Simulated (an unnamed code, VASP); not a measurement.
**One calculation of MgZnO2, two programs**

```xyz
4
Lattice="1.4977 0.8647 4.7939 -1.4977 0.8647 4.7939 0.0000 -1.7294 4.7939" Properties=species:S:1:pos:R:3 pbc="T T T"
Mg    0.0000    0.0000    0.0000
Zn    0.0000    0.0000    7.1908
O     0.0000    0.0000    3.6784
O     0.0000    0.0000   10.7032
```

Alike in both runs: task single point; functional PBEsol; k mesh 12 × 12 × 12; occupations gaussian, width 0.02 eV; no spin polarisation.

|  | VASP | unnamed code |
| --- | --- | --- |
| version | VASP 6.6.1 | unnamed code |
| potentials or method | VASP PAW PBE potentials, release 64 (Mg, Zn, O) | scalar-relativistic, plane waves, PAW |
| plane-wave cutoff (eV) | 520 | 420 |
| valence electrons in the cell | 26 | 34 |

|  | VASP | unnamed code | unnamed code less VASP |
| --- | --- | --- | --- |
| gap on the k mesh at the Fermi level (eV) | 2.69 | 2.71 | +0.020 |
| least direct gap on the mesh (eV) | 3.13 | 3.15 | +0.016 |
| pressure (GPa) | 4.2 | 3.8 | -0.35 |
| largest component of the traceless stress (GPa) | 2.06 | 2.04 | -0.017 |
| rms of the force components (eV/Å) | 0.350 | 0.378 | +0.0273 |

Atom by atom the forces differ by 0.027 eV/Å (rms over components). With one functional, cell and mesh, what is left measures potentials, basis and numerics. The two sets of potentials don't hold the same shells in valence.

Caveats: the PAW data sets were made with another functional, which shifts forces and pressure a little (VASP). A k mesh can miss the band edges.

Time and hardware:

|  | VASP | unnamed code |
| --- | --- | --- |
| wall time | not given | 18 s |
| run on | 1 core | 1 thread |
| processor | Intel Xeon Platinum 8488C (Sapphire Rapids) | not recorded |
| launch command | `mpirun -np 1 vasp_std > vasp.out` | `dft run input.yaml --threads 1 --pin off --max-ram 1331MiB --backend cpu --events-out ev --progress --plain --runs-dir out` |

Each time is that of a single run on a shared host, so it is rough. A run may also have computed things that aren't shown. The unnamed code was a development build.
